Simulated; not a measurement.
# CrAgS2 (R3m): relaxation of cell and atoms with LDA

Aim: the relaxation of cell and atoms of CrAgS2 with LDA.

All numbers are computed with an electronic-structure code; they aren't measurements. Logs are shortened: lines on timing, memory, paths and dates and some standing lists are left out, and cuts for length are marked.

## (1) Starting point

Symmetry: R3m, No. 160, trigonal system. The conventional cell has a = 3.497 Å, b = 3.497 Å, c = 20.481 Å, α = 90.00°, β = 90.00°, γ = 120.00°. Ag (site symmetry 3m) has 4 S at 2.36 to 2.71 Å as nearest neighbours. Around Cr (site symmetry 3m) lie 6 S at 2.39 to 2.45 Å. S (site symmetry 3m) is surrounded by 3 Cr at 2.45 Å and 3 Ag at 2.71 Å. Around S (site symmetry 3m) lie 1 Ag at 2.36 Å and 3 Cr at 2.39 Å.

## (2) Relaxation of cell and atoms, LDA, collinear spin, ferromagnetic start

The input, input.yaml:

```yaml
crystal:
  lattice:
    - [1.7487, 1.0096124157, 6.827]
    - [-1.7487, 1.0096124157, 6.827]
    - [0.0, -2.0192248315, 6.827]
  atoms:
    - { symbol: Ag, position: [0.844, 0.844, 0.844] }
    - { symbol: Cr, position: [0.0, 0.0, 0.0], spin: 3.0 }
    - { symbol: S, position: [0.2659, 0.2659, 0.2659] }
    - { symbol: S, position: [0.7287, 0.7287, 0.7287] }
hamiltonian:
  xc: lda
  pseudopotentials: { kind: paw }
magnetization:
  spin_polarized: true
kpoints:
  mp_grid: { grid: [9, 9, 9] }
scf:
  occupations: { method: fermi_dirac, width: 0.05 }
output:
  forces: true
  stress: true
relax:
  f_tol: 0.01
  max_steps: 40
  cell: { stress_tol: 0.05 }
```

Potentials or basis: built-in PAW.

The run is started by

```console
$ dft run input.yaml --threads 2 --pin off --max-ram 5632MiB --backend cpu --events-out ev --progress --plain --runs-dir out
```

What it wrote:

```text
Warning: RAYON_NUM_THREADS=2 ignored (pool sized by the plan → 2); use --threads N
basis.fft_grid_basis auto: the FFT boxes are laid along the combinations [[1, 0, -1], [0, 1, -1], [0, 0, 1]] of the cell's own vectors, 3.497, 3.497 and 7.119 Å long. The dense box has 24×24×48 points. Along the cell's own vectors, as sized, it would have 48×48×48, 4.00 times as many. Of the 6 symmetry operations that the crystal satisfies within crystal.symmetry.tolerance (time reversal apart; of a slab, those that keep its plane) the dense box along the cell's own vectors carries 6, and the one as laid loses 4 of those. basis.fft_grid_basis: typed keeps the cell's own vectors: state it where this run's energies or levels are differenced outside the engine with another run's, or held beside a run that keeps those vectors.
Engine: dft, x86_64-unknown-linux-gnu
Pseudopotentials: kind: paw
Pseudopotential: Ag, paw, valence charge 19, recommended cutoff 420 eV (normal), Ag.paw
Pseudopotential: Cr, paw, valence charge 14, recommended cutoff 420 eV (normal), Cr.paw
Pseudopotential: S, paw, valence charge 6, recommended cutoff 420 eV (normal), S.paw
Functional definition: SPW92
  exchange = slater_x
  correlation = pw_c
Crystal: 4 atoms, lattice volume = 72.319 Å³
Basis set: ecut = 420 eV, 1415 PW (Γ), FFT grids on a1−a3, a2−a3, a3
Bands: 29, of which v1, the nominal top of the filled ones, is band 23 counted from 1 (22 counted from 0)
Symmetry: 6 space group operations
Space group: R3m (ITA 160), of the structure as read, at distance tolerance 4.2e-5 Å
Magnetic group: BNS 160.65 (UNI 1295), of the structure as read, at distance tolerance 4.2e-5 Å
k-points: 85 of 729 (time reversal used)
Non-local potential: Ag, projectors of the file, l = 0: 3, l = 1: 2, l = 2: 2, l = 3: 1
Non-local potential: Cr, projectors of the file, l = 0: 3, l = 1: 2, l = 2: 3, l = 3: 1
Non-local potential: S, projectors of the file, l = 0: 2, l = 1: 2, l = 2: 2
PAW form: soft (Blöchl's): semilocal exchange-correlation on the pseudo side does not see the compensation charge
PAW frozen core: Ag, regenerated for the run's functional, and the local potential with it (the file was generated under x = pbe(κ = 0.804, μ = 0.2195149727645171), c = pbe(β = 0.06672455060314922))
PAW frozen core: Cr, regenerated for the run's functional, and the local potential with it (the file was generated under x = pbe(κ = 0.804, μ = 0.2195149727645171), c = pbe(β = 0.06672455060314922))
PAW frozen core: S, regenerated for the run's functional, and the local potential with it (the file was generated under x = pbe(κ = 0.804, μ = 0.2195149727645171), c = pbe(β = 0.06672455060314922))
PAW one-centre angular grid: Ag, 590 points (default); XC on 64 Gauss nodes
PAW one-centre angular grid: Cr, 590 points (default); XC on 64 Gauss nodes
PAW one-centre angular grid: S, 110 points (default); XC on 64 Gauss nodes
Initial density: superposition of atomic densities (chi_scale 0.1, normalization cell, long waves kept (reshape's long-wave potential 0.20 eV rms))
Starting moments: Σ|m| = 3 μB on 1 of 4 sites
Initial wavefunctions: pseudopotential atomic-orbital guess
Functional: x = slater, c = lda
SCF iter   1: F=—  HF=-12523.584032 eV  |F-HF|=—  |Δ(HF+E_count)|=         —  Δρ=3.93e-2 (↑3.93e-2 ↓3.68e-2)  dr2=1.09e1  dr2_m=1.76e-1  M=2.964 μB ∫|m|=3.055 μB  β_m=0.30  ethr=3.10e-3  ⟨swp⟩=5.2  Hψ=19588  notcnv=0
Mixer restart at iter 1: flushing history
preconditioner: auto → Kerker (q_TF=auto, 2.521 Å⁻¹)  [metal: Δε(μ)=0.081 eV  Ē_g=7.519 eV  σ=0.050 eV  W_gap=0.37  n_scr=22 (ndim 8)  ℏωp=23.5 eV  f_vac=0.000  D(μ)=0.50/eV (n_scr^D=2)]
spin=Collinear: Kerker preconditioning applied to the charge; magnetization (m = ρ↑ − ρ↓) channel mixes plain (no charge-response kernel on spin).
SCF iter   2: F=—  HF=-12522.630073 eV  |F-HF|=—  |Δ(HF+E_count)|=   9.54e-1  Δρ=2.19e-2 (↑2.19e-2 ↓2.01e-2)  dr2=3.98e0  dr2_m=1.01e-1  M=2.992 μB ∫|m|=3.089 μB  β_m=0.44  ethr=3.10e-3  ⟨swp⟩=2.0  Hψ=8407  notcnv=0  defer=106
preconditioner: auto → Resta (q_TF=auto, 2.521 Å⁻¹)  ε∞=10.3  [insulator: Δε(μ)=0.208 eV  Ē_g=7.723 eV  σ=0.050 eV  W_gap=0.76  n_scr=22 (ndim 8)  ℏωp=23.5 eV  f_vac=0.000  D(μ)=0.16/eV (n_scr^D=0)  ε∞_Penn≈10.3]
spin=Collinear: Resta preconditioning applied to the charge; magnetization (m = ρ↑ − ρ↓) channel mixes plain (no charge-response kernel on spin).
SCF iter   3: F=—  HF=-12521.940089 eV  |F-HF|=—  |Δ(HF+E_count)|=   6.90e-1  Δρ=1.00e-2 (↑1.00e-2 ↓9.46e-3)  dr2=1.01e0  dr2_m=2.42e-2  M=2.997 μB ∫|m|=3.133 μB  β_m=0.56  ethr=3.10e-3  ⟨swp⟩=2.4  Hψ=7022  notcnv=0  defer=111
SCF iter   4: F=—  HF=-12521.747486 eV  |F-HF|=—  |Δ(HF+E_count)|=   1.93e-1  Δρ=3.90e-3 (↑3.48e-3 ↓3.90e-3)  dr2=4.53e-2  dr2_m=1.14e-3  M=2.998 μB ∫|m|=3.182 μB  β_m=0.65  ethr=2.23e-3  ⟨swp⟩=2.5  Hψ=7269  notcnv=0  defer=144
SCF iter   5: F=—  HF=-12521.753988 eV  |F-HF|=—  |Δ(HF+E_count)|=         —  Δρ=2.33e-3 (↑2.33e-3 ↓1.95e-3)  dr2=8.45e-3  dr2_m=1.41e-3  M=2.999 μB ∫|m|=3.206 μB  β_m=0.65  ethr=1.01e-4  ⟨swp⟩=2.2  Hψ=9150  notcnv=0  defer=155
Mixer restart at iter 5: flushing history
SCF iter   6: F=—  HF=-12521.750818 eV  |F-HF|=—  |Δ(HF+E_count)|=         —  Δρ=1.13e-3 (↑7.51e-4 ↓1.13e-3)  dr2=3.81e-3  dr2_m=8.25e-5  M=2.999 μB ∫|m|=3.206 μB  β_m=0.65  ethr=1.88e-5  ⟨swp⟩=2.0  Hψ=8086  notcnv=0  defer=155
Mixer restart at iter 6: flushing history
SCF iter   7: F=—  HF=-12521.750712 eV  |F-HF|=—  |Δ(HF+E_count)|=   1.06e-4  Δρ=8.46e-4 (↑8.46e-4 ↓4.86e-4)  dr2=1.14e-3  dr2_m=1.36e-4  M=2.999 μB ∫|m|=3.211 μB  β_m=0.75  ethr=8.47e-6  ⟨swp⟩=2.5  Hψ=7920  notcnv=0  defer=155
[... 59 lines left out ...]
preconditioner: auto → Resta (q_TF=auto, 2.552 Å⁻¹)  ε∞=9.3  [insulator: Δε(μ)=0.151 eV  Ē_g=8.460 eV  σ=0.050 eV  W_gap=0.58  n_scr=22 (ndim 8)  ℏωp=24.4 eV  f_vac=0.005  D(μ)=0.30/eV (n_scr^D=0)  ε∞_Penn≈9.3]
spin=Collinear: Resta preconditioning applied to the charge; magnetization (m = ρ↑ − ρ↓) channel mixes plain (no charge-response kernel on spin).
SCF iter   2: F=—  HF=-12521.898283 eV  |F-HF|=—  |Δ(HF+E_count)|=   3.27e-6  Δρ=2.10e-5 (↑2.10e-5 ↓1.90e-5)  dr2=6.54e-7  dr2_m=1.90e-8  M=2.983 μB ∫|m|=3.117 μB  β_m=0.64  ethr=6.15e-9  ⟨swp⟩=2.9  Hψ=9056  notcnv=0
SCF iter   3: F=—  HF=-12521.898283 eV  |F-HF|=—  |Δ(HF+E_count)|=   7.66e-8  Δρ=9.51e-6 (↑9.51e-6 ↓6.07e-6)  dr2=1.69e-7  dr2_m=5.06e-9  M=2.983 μB ∫|m|=3.117 μB  β_m=0.56  ethr=1.45e-9  ⟨swp⟩=2.1  Hψ=6664  notcnv=0
SCF iter   4: F=—  HF=-12521.898284 eV  |F-HF|=—  |Δ(HF+E_count)|=   2.01e-7  Δρ=4.35e-6 (↑4.35e-6 ↓3.76e-6)  dr2=7.93e-8  dr2_m=3.29e-10  M=2.983 μB ∫|m|=3.117 μB  β_m=0.78  ethr=3.75e-10  ⟨swp⟩=2.7  Hψ=8173  notcnv=0
SCF iter   5: F=—  HF=-12521.898284 eV  |F-HF|=—  |Δ(HF+E_count)|=   2.81e-7  Δρ=3.78e-6 (↑2.38e-6 ↓3.78e-6)  dr2=5.92e-8  dr2_m=8.15e-10  M=2.983 μB ∫|m|=3.117 μB  β_m=0.89  ethr=1.76e-10  ⟨swp⟩=2.0  Hψ=7929  notcnv=0
SCF iter   6: F=—  HF=-12521.898284 eV  |F-HF|=—  |Δ(HF+E_count)|=   5.99e-8  Δρ=1.04e-6 (↑1.04e-6 ↓6.04e-7)  dr2=1.47e-9  dr2_m=4.46e-11  M=2.983 μB ∫|m|=3.117 μB  β_m=0.93  ethr=1.32e-10  ⟨swp⟩=2.0  Hψ=7933  notcnv=0
SCF iter   7: F=—  HF=-12521.898284 eV  |F-HF|=—  |Δ(HF+E_count)|=  2.33e-10  Δρ=1.14e-6 (↑1.14e-6 ↓4.72e-7)  dr2=2.24e-9  dr2_m=7.58e-11  M=2.983 μB ∫|m|=3.117 μB  β_m=0.93  ethr=3.26e-12  ⟨swp⟩=2.4  Hψ=8789  notcnv=0
SCF iter   8: F=—  HF=-12521.898284 eV  |F-HF|=—  |Δ(HF+E_count)|=   1.18e-9  Δρ=7.63e-8 (↑7.48e-8 ↓7.63e-8)  dr2=1.69e-11  dr2_m=6.55e-14  M=2.983 μB ∫|m|=3.117 μB  β_m=0.96  ethr=3.26e-12  ⟨swp⟩=2.0  Hψ=8615  notcnv=0
SCF iter   9: F=-12521.898284 eV  HF=-12521.898284 eV  |F-HF|=1.82e-12  |Δ(HF+E_count)|=  2.73e-11  Δρ=3.79e-8 (↑3.79e-8 ↓2.21e-8)  dr2=3.57e-12  dr2_m=6.03e-14  M=2.983 μB ∫|m|=3.117 μB  ethr=1.00e-12  ⟨swp⟩=2.8  Hψ=14772  notcnv=0
SCF 5 converged in 9 iterations: F = -12521.898284 eV  dr2 = 3.57e-12
relax step   5: F+E_penalty+E_count = -12521.89828389 eV  Δ(F+E_penalty+E_count) = +1.035e-3 eV  max|allowed force component| = 4.916e-3 eV/Å  Δτ_max = 0.0000 Å  P = -0.018 GPa  Ω = 67.225 Å³  stress off target by 3.74e-2 GPa  SCF on the basis re-selected at this cell (its energy is not comparable with the rows above)  (9 SCF iters)
basis re-selected at this cell: Δ(F+E_penalty+E_count) = +1.035e-3 eV, ΔP = -0.017 GPa vs the last step (what re-selecting the basis moved, of the pressure what is left beyond the Pulay correction that the steps carried, after the strain that the cell walked since its last selection, with what the two solves' SCF thresholds leave and, on support functions, any second-order correction that the steps lacked; it is no measure of the basis error at this ecutwfc). This SCF's stress stands 3.74e-2 GPa from its target on what of the cell is left free (relax.cell.stress_tol is 5.00e-2 GPa) and its largest allowed force component is 4.92e-3 eV/Å (relax.f_tol is 1.00e-2 eV/Å): within both
SCF converged after 9 iterations
Magnetization: 2.9829 μB (23.9914 up, 21.0086 down)
Absolute magnetization: 3.1178 μB (∫|ρ↑−ρ↓|, with the PAW one-centre terms)
Spin contamination: 0.0508 ħ² per cell (⟨S²⟩ above its minimum at these occupations)
Per-site moments (μB) at R_I (Å): [(0.024420170710178164, 0.9722681208739019), (2.517562293561087, 0.9607461822799015), (0.016966777070187827, 0.9817732146018238), (-0.022978372101404656, 0.9607461822799015)]
Free energy (F): -12521.898284 eV
Harris-Foulkes:  -12521.898284 eV  (|F-HF|=1.82e-12)
Internal energy: -12521.895233 eV  (E = F + TS)
E sigma→0 (E₀):  -12521.896758 eV
Entropy (-TS):   -0.003051 eV (-0.763 meV/atom)
Fermi energy:    11.463950 eV
--- Per-component energies (eV) ---
  E_band       = -542.678202
  E_kinetic    = 1088.809280
  E_local      = -4910.121623  (includes V_loc(G=0)·N_el)
  E_nonlocal   = 232.904998
  E_hartree    = 2151.203614
  E_xc         = -515.167633
  E_vxc        = -588.398637  (∫ρ·V_xc dr)
  E_paw        = -6052.068296  (= ΣΔE_a)
  E_vpaw       = -668.280169  (= ΣTr[D̂ρ^β])
  E_aug_tail   = 0.000614  (compensation charges beyond the density's cutoff)
  E_ewald      = -4518.852515
  E_core_change = 1.396327  (= ΣΔE_core)
  E_smearing   = -0.003051  (= −TS)
  E_closure    = -0.000000  (closes the sum)
  Σ components = -12521.898284   (vs F -12521.898284, Δ=0.00e0)
--- Forces (eV/Å), atoms counted from 1 ---
  atom   1  Ag     0.00000000     0.00000000    -0.00439988
  atom   2  Cr     0.00000000     0.00000000    -0.00314402
  atom   3  S      0.00000000    -0.00000000     0.00491578
  atom   4  S      0.00000000    -0.00000000     0.00262806
  max |Σ_I F_I| component: 6.07e-8 eV/Å
--- Stress (GPa, compression-positive) ---
       -0.037367       0.000000       0.000000
        0.000000      -0.037367      -0.000000
        0.000000      -0.000000       0.022203
  P = ⅓ Tr σ = -0.0175 GPa (-0.175 kbar)
--- Relaxed structure (4 steps of the walk, 4 accepted, 1 SCFs on fresh bases) ---
  F+E_penalty+E_count = -12521.89828389 eV   max|allowed force component| = 4.916e-3 eV/Å   (the final SCF, on the basis selected at the relaxed cell)
  cell:  # Å, volume = 67.2252 Å³
    - [1.7165364807745978, 0.9910427992329484, 6.586208291855905]
    - [-1.7165364807745978, 0.9910427992329484, 6.586208291855905]
    - [1.6568351893043722e-33, -1.982085598514133, 6.586208291848647]
  atoms:
    - { symbol: Ag, position: [0.8467395427975778, 0.8467395427975778, 0.846739542797578] }
    - { symbol: Cr, position: [-0.0011192503633892694, -0.0011192503633892694, -0.001119250363389269] }
    - { symbol: S, position: [0.2655305324535058, 0.2655305324535058, 0.26553053245350583] }
    - { symbol: S, position: [0.7274491751123056, 0.7274491751123056, 0.7274491751123057] }
```

It took 41 s on 2 threads of Intel Xeon Platinum 8488C (Sapphire Rapids), shared host; peak memory 0.6 GiB.

Results:

| Item | Value |
| --- | --- |
| Free energy | -12521.8983 eV |
| Relaxed volume | 16.81 Å³/atom |
| Relaxed cell | a = 6.878 Å, b = 6.878 Å, c = 6.878 Å, α = 28.90°, β = 28.90°, γ = 28.90° |
| Space group after relaxing (to 0.05 Å) | R3m (No. 160) |
| Energy gained by relaxing | 36.9 meV/atom |
| Ionic steps | 5 |
| Pressure after relaxing | 0.0 GPa |
| Largest force after relaxing | 0.005 eV/Å |
| Net moment | 2.98 μB per cell |
| Absolute moment | 3.12 μB per cell |
| Site moments | Ag +0.02; Cr +2.52; S +0.02, -0.02 μB |

Forces on the atoms (eV/Å):
```
Ag   0.000  0.000 -0.004
Cr   0.000  0.000 -0.003
S    0.000  0.000  0.005
S    0.000  0.000  0.003
```

The path:
```csv
step,energy change (eV),largest force (eV/Å),volume (Å³)
1,0.0000,0.6373,72.32
2,-0.1458,0.2116,67.65
3,-0.1485,0.0240,67.27
4,-0.1487,0.0051,67.23
5,-0.1477,0.0049,67.23
```

Final structure:
```cif
data_structure
_symmetry_space_group_name_H-M 'P 1'
_symmetry_Int_Tables_number 1
_cell_length_a 6.8780
_cell_length_b 6.8780
_cell_length_c 6.8780
_cell_angle_alpha 28.904
_cell_angle_beta 28.904
_cell_angle_gamma 28.904
_cell_volume 67.23
loop_
_atom_site_label
_atom_site_type_symbol
_atom_site_fract_x
_atom_site_fract_y
_atom_site_fract_z
_atom_site_occupancy
Ag1 Ag 0.84674 0.84674 0.84674 1
Cr1 Cr 0.99888 0.99888 0.99888 1
S1 S 0.26553 0.26553 0.26553 1
S2 S 0.72745 0.72745 0.72745 1
```

Caveat: the plane-wave basis is chosen anew once the cell has moved, so the energies of steps on either side of that aren't comparable; a cell with one magnetic atom can't hold antiferromagnetic order, which such compounds often take; the PAW data sets come from PBE, with cores solved anew for the run's functional, which leaves a small shift of forces and pressure.
